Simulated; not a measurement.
Density of states of Ba₂HN (R-3m, a = 4.007 Å, b = 4.007 Å, c = 20.709 Å, α = 90.00°, β = 90.00°, γ = 120.00°), in states per eV and primitive cell, averaged over bins of 0.4 eV. The calculation used DFT r2SCAN, scalar-relativistic, plane waves, PAW.

Plane waves to 500 eV, a k mesh through Γ of 12×12×12 on the computed 4-atom cell and Gaussian smearing (0.02 eV); no spin polarisation.

The cell is relaxed at this level. The states (both spins) are summed by tetrahedra on a 18×18×18 mesh at the self-consistent density. Energies are bin centres; the table starts no lower than −8 eV and ends at 6 eV, or lower where the solved bands end.

The gap is 1.35 eV at this level, with the zero inside it.

```csv
E − E_F (eV),total,N 2p,Ba 6s,H 1s,Ba 5p
-3.65,2.35,0.09,0.52,1.52,0.09
-3.25,2.65,0.10,0.19,2.16,0.06
-2.85,0.00,0.00,0.00,0.00,0.00
-2.45,0.00,0.00,0.00,0.00,0.00
-2.05,0.16,0.10,0.04,0.00,0.00
-1.65,2.32,1.57,0.37,0.07,0.04
-1.25,8.08,6.36,0.43,0.14,0.20
-0.85,4.44,3.56,0.10,0.12,0.17
-0.45,0.00,0.00,0.00,0.00,0.00
-0.05,0.00,0.00,0.00,0.00,0.00
0.35,0.00,0.00,0.00,0.00,0.00
0.75,0.50,0.00,0.02,0.00,0.00
1.15,1.90,0.03,0.18,0.01,0.01
1.55,2.36,0.07,0.36,0.01,0.01
1.95,3.31,0.24,0.64,0.02,0.02
2.35,1.98,0.09,0.26,0.02,0.01
2.75,2.21,0.09,0.26,0.01,0.01
3.15,2.48,0.13,0.35,0.01,0.02
3.55,2.31,0.10,0.26,0.02,0.01
3.95,3.12,0.16,0.43,0.06,0.02
4.35,3.15,0.11,0.32,0.08,0.01
4.75,2.90,0.09,0.22,0.05,0.01
5.15,3.56,0.11,0.27,0.03,0.01
```

The columns after the total are the main Löwdin projections on the occupied valence shells of the potentials; 2 others are left out. The rest of the total lies in those, in shells that are empty in the free atom, which aren't projected, and between the atoms.

Spin-orbit coupling is left out, which matters for the bands of heavy elements.

Cost: 1 run of about 5.8 core-minutes, on Intel Xeon Processor @ 2.50GHz (Skylake/Cascade Lake) (shared hosts).